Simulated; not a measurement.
Input of a run:

File input.yaml:

```yaml
crystal:
  lattice:
    - [4.653, 0.0, 0.0]
    - [-2.3265, 4.0296162038, 0.0]
    - [0.0, 0.0, 5.7]
  atoms:
    - { symbol: Sn, position: [0.6666666667, 0.3333333333, 0.75] }
    - { symbol: Sn, position: [0.3333333333, 0.6666666667, 0.25] }
    - { symbol: Ti, position: [0.0, 0.0, 0.5] }
    - { symbol: Ti, position: [0.0, 0.0, 0.0] }
    - { symbol: Ti, position: [0.6666666667, 0.3333333333, 0.25] }
    - { symbol: Ti, position: [0.3333333333, 0.6666666667, 0.75] }
hamiltonian:
  xc: pbesol
  pseudopotentials: { kind: paw }
kpoints:
  mp_grid: { grid: [7, 7, 5] }
scf:
  occupations: { method: fermi_dirac, width: 0.05 }
output:
  forces: true
  stress: true
  eigenvalues: true
relax:
  f_tol: 0.01
  max_steps: 40
  cell: { stress_tol: 0.05 }
```

Potentials or basis: built-in PAW.

The run is started by

```console
$ dft run input.yaml --threads 2 --pin off --max-ram 5632MiB --backend cpu --events-out ev --progress --plain --runs-dir out
```

(1) Predict the space group after relaxing (to 0.05 Å).

(2) What does it give for the relaxed volume?

(3) Estimate the relaxed cell.

Results:

(1) P6_3/mmc (No. 194).

(2) 17.69 Å³/atom.

(3) a = 4.693 Å, b = 4.693 Å, c = 5.564 Å, α = 90.00°, β = 90.00°, γ = 120.00°.

Caveat: the PAW data sets come from PBE, with cores solved anew for the run's functional, which leaves a small shift of forces and pressure.
